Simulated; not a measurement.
Level of theory: DFT, r²SCAN, scalar-relativistic, collinear spin; plane waves to 500 eV with PAW datasets, 10×10×10 k-mesh, Gaussian smearing of 0.05 eV; PAW files: the program's generated set soft_2.

The calculation on X2NiO4, where X is one element, gave:

```yaml
Space_group: I4/mmm (No. 139)
Conventional_cell: a = 3.886 Å, b = 3.886 Å, c = 12.498 Å, α = 90.00°, β = 90.00°, γ = 90.00°
Volume: 13.48 Å³/atom
Band_gap: zero (metallic)
Density_of_states_at_the_Fermi_level: 0.04 states/(eV·atom) (so small a value isn't resolved on this mesh)
Magnetic_state: ferromagnetic (the only order tried)
Site_spin_moments: Ni 1.61; O 0.10, 0.07 μB
Spin_moment_of_the_cell: 1.99 μB
Bader_charges: X 2.09; Ni 1.26; O -1.34, -1.38 e
f_electrons_orthogonalised_atomic_orbitals: X 0.27
Formation_energy_from_the_elements_0_K_uncorrected: -2.94 eV/atom
Bulk_modulus_Birch–Murnaghan: 155 GPa
```

Sites: X on 4e, Ni on 2a, O on 4c, O on 4e.

**Question.** Which element is X?
A. Cs
B. Ce
C. La
D. Ba

**Answer.** C. X is La, so the compound is La2NiO4.

The chain of runs began from a cell as deposited in COD, expanded in volume.

These numbers lack spin–orbit coupling. The run wasn't fully tested for a lower electronic state. Site moments are of spin, integrated over atomic spheres. Compounds of this kind are often insulators, Mott or charge-transfer ones with an open 3d shell, so the metal found may come from the functional, which lacks a U or exact exchange, or from the structure. No antiparallel order was tried.

Cost: 5 of the runs behind this (inputs of 7 atoms) needed 97 s to 4 min of wall time each (median 3.6 min), on 4 threads of Arm Neoverse V2. Launch command: `dft run input.yaml --threads 4 --pin off --max-ram 8192MiB --backend cpu --events-out ev --progress --plain --runs-dir out`. The hosts were shared, so the times are rough. The program was a development build.
